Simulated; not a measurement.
Epitaxial strain in TiO₂: moduli and critical thickness

Method: DFT PBE+U, scalar-relativistic, plane waves, PAW. Run with 420 eV cutoff, 6×6×4 k-mesh, Gaussian smearing of 0.02 eV, no spin polarisation, U_eff Ti 4.0 eV on d shells.

Starting point, cell and atoms relaxed:

```yaml
crystal:
  lattice:
    - [3.81800, 0.00000, 0.00000]
    - [0.00000, 3.81800, 0.00000]
    - [0.00000, 0.00000, 9.77511]
  atoms:
    - { symbol: Ti, position: [0.00000, 0.00000, 0.00000] }
    - { symbol: Ti, position: [0.00000, 0.50000, 0.25000] }
    - { symbol: Ti, position: [0.50000, 0.50000, 0.50000] }
    - { symbol: Ti, position: [0.50000, 0.00000, 0.75000] }
    - { symbol: O, position: [0.00000, 0.50000, 0.45530] }
    - { symbol: O, position: [0.00000, 0.00000, 0.20530] }
    - { symbol: O, position: [0.00000, 0.50000, 0.04470] }
    - { symbol: O, position: [0.50000, 0.50000, 0.29470] }
    - { symbol: O, position: [0.50000, 0.00000, 0.95530] }
    - { symbol: O, position: [0.50000, 0.50000, 0.70530] }
    - { symbol: O, position: [0.50000, 0.00000, 0.54470] }
    - { symbol: O, position: [0.00000, 0.00000, 0.79470] }
```

The a-b plane is strained alike in both directions, as on a substrate, while c and the atoms relax within the symmetry that the strain leaves. Stress is positive in compression; energies are free energies at the smearing used, per atom.

| strain (%) | c (Å) | σ in plane (GPa) | ΔE (meV/atom) |
| --- | --- | --- | --- |
| -4.5 | 10.4431 | 12.84 | 43.41 |
| -3.0 | 10.2011 | 8.59 | 19.23 |
| -1.5 | 9.9778 | 4.31 | 4.74 |
| +0.0 | 9.7751 | 0.01 | 0.00 |
| +1.5 | 9.6007 | -4.27 | 4.80 |
| +3.0 | 9.4492 | -8.31 | 18.77 |

Q: Get the biaxial modulus twice, from the stresses and from the energies of the innermost pair.

A: From stress: M = −Δσ/Δε = (4.31 − (-4.27)) / 0.030 = 286 GPa. Two in-plane directions each store σε/2, so the energy density is Mε²: M = (mean ΔE)/(V ε²) = 4.77 meV / (11.874 Å³ × 0.015²) × 0.16022 GPa Å³/meV = 286 GPa. The two agree.

Q: How well does Mε², with M from the stresses, predict the outermost points?

A: 42.9 meV predicted against 43.4 computed at -4.5 %; 19.1 meV predicted against 18.8 computed at +3.0 %. The departures hold terms beyond second order and the noise of the energies.

Q: How does c respond, and up to what thickness can a film with 1 % or 2 % misfit stay coherent on a thick substrate?

A: c answers with ε_c = −1.28 ε. In an isotropic solid that ratio is 2ν/(1 − ν), so ν = r/(2 + r) = 0.39. A film of thickness h stores Mε²h per area, 28.6 mJ/m² per nm at 1 %. The Matthews–Blakeslee balance for pure edge misfit dislocations, h = b/(8πf(1 + ν)) × (ln(h/b) + 1), with b taken as the in-plane vector a = 3.82 Å, solved by iteration, gives 3.5 nm at f = 1 % and 1.1 nm at 2 %. This is an isotropic estimate in which the moduli cancel; the real Burgers vector, glide system, anisotropy and slow kinetics can shift it by a factor of a few, mostly upward.

Time and hardware: 14 of the runs behind this (inputs of 12 atoms) took 24 s to 4.8 min of wall time each (median 1.9 min), on one thread of various Arm Neoverse and Intel Xeon processors. Of these: PBE+U single point, 24 s; PBE+U cell relaxation (6 runs), 2.6 to 4.8 min each. Launch command: `dft run input.yaml --threads 1 --pin off --max-ram 2560MiB --backend cpu --events-out ev --progress --plain --runs-dir out`. Each time covers all that its run computed. The hosts were shared, so the times are rough. The program was a development build.
